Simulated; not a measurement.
AlMo₄S₈, one structure, two calculations

Cell: a Materials Project structure (computed, not necessarily an observed phase), taken as it stands.

Space group F-43m (No. 216); a = 9.8125 Å.

| site | Wyckoff | site symmetry | x | y | z |
| --- | --- | --- | --- | --- | --- |
| Al | 4a | -43m | 0.0000 | 0.0000 | 0.0000 |
| Mo | 16e | .3m | 0.6024 | 0.3976 | 0.3976 |
| S6 | 16e | .3m | 0.3655 | 0.6345 | 0.1345 |
| S9 | 16e | .3m | 0.6335 | 0.6335 | 0.3665 |

One atom of each set is listed; the run and its k-mesh use a cell of 13 atoms with edges of 6.94, 6.94, 6.94 Å.

First run. Method: Kohn–Sham DFT, PBE, plane waves and PAW, scalar-relativistic, 420 eV cutoff, Γ-centred 6×6×6 k-points, Fermi–Dirac smearing 0.05 eV.

```
site  V_zz (10²¹ V/m²)     η
  Mo              1.07  0.00
  S6              2.82  0.00
  S9             -3.88  0.00
```

Second run. The same atoms and settings, except that the functional is r2SCAN and the cutoff is 500 eV.

Problem. What does the second run give?

Solution. 

```
site   V_zz     η  change of V_zz
  Mo   0.98  0.00           -0.09
  S6   2.78  0.00           -0.04
  S9  -4.13  0.00           -0.25
```

The largest change of V_zz is on S9, from -3.88 to -4.13. In per cent, |V_zz| changes by -1 to +6 on S (all sites that start above 2). Sites without a gradient aren't listed.

With no gap above 0.1 eV, as in a metal, the gradients can converge slowly in k. Without spin–orbit coupling (the program notes it for Mo) the gradients can shift by some per cent, and by up to a factor of two, as the program warns.
For the second run: The largest force is 0.4 eV/Å, so the atoms aren't at the calculated equilibrium and relaxing them would move these values.

Time and hardware: of two timed runs behind this (inputs of 13 atoms), the shorter needed 27 s of wall time and the longer 56 s, on one thread of Intel Xeon Platinum 8259CL (Skylake/Cascade Lake). Launch command: `dft run input.yaml --threads 1 --pin off --max-ram 2560MiB --backend cpu --events-out ev --progress --plain --runs-dir out`. The hosts were shared, and the program was a development build.
